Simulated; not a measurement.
# What moves the field gradients of TaNO?

Cell of run 1: a structure deposited in the COD, atoms as given.

Space group P2_1/c (No. 14); a = 4.9900, b = 5.0500, c = 5.2000 Å, β = 99.80°.

| site | Wyckoff | site symmetry | x | y | z |
| --- | --- | --- | --- | --- | --- |
| Ta | 4e | 1 | 0.2940 | 0.0460 | 0.2150 |
| N | 4e | 1 | 0.4420 | 0.7440 | 0.4810 |
| O | 4e | 1 | 0.0630 | 0.3280 | 0.3460 |

One atom of each set is listed.

Relaxed positions (PBE, cell held):

Ta (0.2938, 0.0456, 0.2159)
N (0.4428, 0.7559, 0.4798)
O (0.0621, 0.3258, 0.3467)

All runs are DFT with the program (plane waves and PAW, scalar-relativistic unless spin–orbit coupling is named, Γ-centred meshes, Fermi–Dirac smearing where given) in this cell.

Run 1: PBE, gradients read without the response of the cores, atoms as given; 420 eV, 5×5×5 k-points, smearing 0.02 eV.
Run 2: PBE, gradients read without the response of the cores, atoms relaxed; 420 eV, 5×5×5 k-points, smearing 0.02 eV.
Run 3: r2SCAN, gradients read without the response of the cores, at the relaxed atoms; 500 eV, 5×5×5 k-points, smearing 0.02 eV.
Run 4: PBE with spin–orbit coupling, gradients read without the response of the cores, at the relaxed atoms; 420 eV, 5×5×5 k-points, smearing 0.02 eV.

```json
{"run": "1", "Ta V_zz (η)": "-13.12 (0.29)", "N V_zz (η)": "1.07 (0.29)", "O V_zz (η)": "-3.16 (0.69)"}
{"run": "2", "Ta V_zz (η)": "-12.08 (0.77)", "N V_zz (η)": "1.15 (0.48)", "O V_zz (η)": "-3.04 (0.88)"}
{"run": "3", "Ta V_zz (η)": "?", "N V_zz (η)": "?", "O V_zz (η)": "?"}
{"run": "4", "Ta V_zz (η)": "-12.19 (0.77)", "N V_zz (η)": "1.14 (0.49)", "O V_zz (η)": "-3.07 (0.88)"}
```

V_zz in 10²¹ V/m².

(1) Estimate the row of run 3.

Answers

(1) Ta: -11.90 (0.77); N: 1.12 (0.52); O: -3.20 (0.90). It lies nearest to run 2, from whose tensors on these sites it differs by 0.34 at most (largest principal value of the difference, on Ta). Taken one at a time, the positions of the atoms (as given or relaxed) move the tensors on these sites by up to 7.30 (largest principal value of the change, on Ta), the functional (r2SCAN with its higher cutoff) by 0.34 (Ta), spin–orbit coupling by 0.25 (Ta). On Ta V_xx and V_yy change places between runs (or their axes turn by over 50°), so η hides a larger change.

In run 1 the atoms aren't at the calculated equilibrium (largest force 1.6 eV/Å).

Time and hardware: 4 timed runs behind this (inputs of 12 atoms) needed 24 s to 2.6 min of wall time each, on one thread of Intel Xeon Platinum 8175M (Skylake/Cascade Lake). Launch command: `dft run input.yaml --threads 1 --pin off --max-ram 3072MiB --backend cpu --events-out ev --progress --plain --runs-dir out`. The hosts were shared, so the times are rough. The program was a development build.
